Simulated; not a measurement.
LaGe3Ir:

```
CELL_PARAMETERS angstrom
-2.22362 2.22362 5.05176
2.22362 -2.22362 5.05176
2.22362 2.22362 -5.05176
ATOMIC_POSITIONS crystal
Ir 0.23877 0.23877 0.00000
La 0.57853 0.57853 0.00000
Ge 0.00049 0.00049 0.00000
Ge 0.84263 0.34263 0.50000
Ge 0.34263 0.84263 0.50000
```

The cell is a database's computed one.

- Program: an electronic-structure code
- Task: relaxation of cell and atoms
- Functional: PBEsol
- Potentials or basis: built-in PAW
- Cutoff: 420 eV (not typed: the program's choice for these potentials)
- k mesh: 8 × 8 × 8
- Occupations: fermi-dirac, width 0.05 eV
- Spin: no spin polarisation

At the start: volume 19.98 Å³/atom.

How do energy, volume and symmetry change on relaxing?

It ends after 5 steps and the volume is 19.56 Å³/atom (-2.1 %); space group I4mm (No. 107, to 0.05 Å).

The path:
```
step  energy change (eV)  largest force (eV/Å)  volume (Å³)
   1              0.0000                0.0420        99.91
   2             -0.0109                0.0456        96.61
   3             -0.0163                0.0050        97.85
   4             -0.0163                0.0020        97.80
   5             -0.0159                0.0020        97.80
```

Final structure:
```cif
data_structure
_symmetry_space_group_name_H-M 'P 1'
_symmetry_Int_Tables_number 1
_cell_length_a 5.9141
_cell_length_b 5.9141
_cell_length_c 5.9141
_cell_angle_alpha 136.198
_cell_angle_beta 136.198
_cell_angle_gamma 63.675
_cell_volume 97.80
loop_
_atom_site_label
_atom_site_type_symbol
_atom_site_fract_x
_atom_site_fract_y
_atom_site_fract_z
_atom_site_occupancy
Ir1 Ir 0.23808 0.23808 0.00000 1
La1 La 0.57891 0.57891 0.00000 1
Ge1 Ge 0.99992 0.99992 0.00000 1
Ge2 Ge 0.84306 0.34306 0.50000 1
Ge3 Ge 0.34306 0.84306 0.50000 1
```

Caveat: the plane-wave basis is chosen anew once the cell has moved, so the energies of steps on either side of that aren't comparable; the PAW data sets come from PBE, with cores solved anew for the run's functional, which leaves a small shift of forces and pressure.

Timing: the PBEsol cell relaxation behind this (5 atoms in its input) took 2.2 min of wall time on 2 threads of Arm Neoverse N1, with a peak memory of 0.54 GiB. Launch command: `dft run input.yaml --threads 2 --pin off --max-ram 5632MiB --backend cpu --events-out ev --progress --plain --runs-dir out`. The host was shared with other jobs. The program was a development build.
